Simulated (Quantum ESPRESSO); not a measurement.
## CsCaF3 under changes of volume

One of the cells (18.476 Å³/atom); the others are scaled copies at fixed shape and fractional positions:

```
Cs Ca F
1.0
     4.52053    0.00000    0.00000
     0.00000    4.52053    0.00000
     0.00000    0.00000    4.52053
Cs Ca F
1 1 3
Direct
  0.00000 0.00000 0.00000
  0.50000 0.50000 0.50000
  0.50000 0.50000 0.00000
  0.50000 0.00000 0.50000
  0.00000 0.50000 0.50000
```

The cell comes from a database or a generator and needn't be the stable form of this composition.

- Program: Quantum ESPRESSO 7.5
- Functional: PBE
- Potentials or basis: SSSP 1.3 efficiency PBE
- Cutoff: 748 eV
- Density cutoff: 5987 eV
- k mesh: 6 × 6 × 6
- Occupations: fermi-dirac, width 0.05 eV
- Spin: no spin polarisation

| volume (Å³/atom) | energy over the lowest point (meV/atom) | pressure (GPa) | gap on the mesh (eV) |
| --- | --- | --- | --- |
| 17.367 | 30.54 | 5.9 | 7.58 |
| 17.737 | 18.67 | 4.4 | 7.45 |
| 18.106 | 9.99 | 3.1 | 7.31 |
| 18.476 | 4.18 | 1.9 | 7.17 |
| 18.845 | 0.94 | 0.9 | 7.04 |
| 19.215 | 0.00 | -0.1 | 6.92 |
| 19.584 | ? | ? | ? |

Problem. What does the run at 19.584 Å³/atom give?

Solution. Energy over the lowest point 1.11 meV/atom; pressure -0.9 GPa; gap on the mesh 6.80 eV.

Worked out: A Birch-Murnaghan fit of order 3 (a polynomial in V^(-2/3)) to the other rows has its minimum at 19.19 Å³/atom with B0 = V·E''(V) = 47 GPa and B' = 4.5. It gives 1.14 meV/atom at 19.584 Å³/atom, against the run's 1.11, and -dE/dV = -0.9 GPa, against -0.9. A straight line through the other rows of the gap, of slope -6.6 eV per unit of ln V, extrapolates to 6.79 eV, against the run's 6.80.

Energies are extrapolated to zero smearing.

Caveats: spin-orbit coupling is left out, which moves the levels of the heavy elements.

A mesh can miss the band edges.

Cost: 7 timed runs behind this (PBE single point; inputs of 5 atoms) took 21 to 33 s of wall time each (median 27 s), on 2 MPI ranks of Intel Xeon 6975P-C (Granite Rapids). Launch command: `OMP_NUM_THREADS=1 mpirun -n 2 pw.x -nk 2 -in pw.in > pw.out`. The hosts were shared with other jobs.
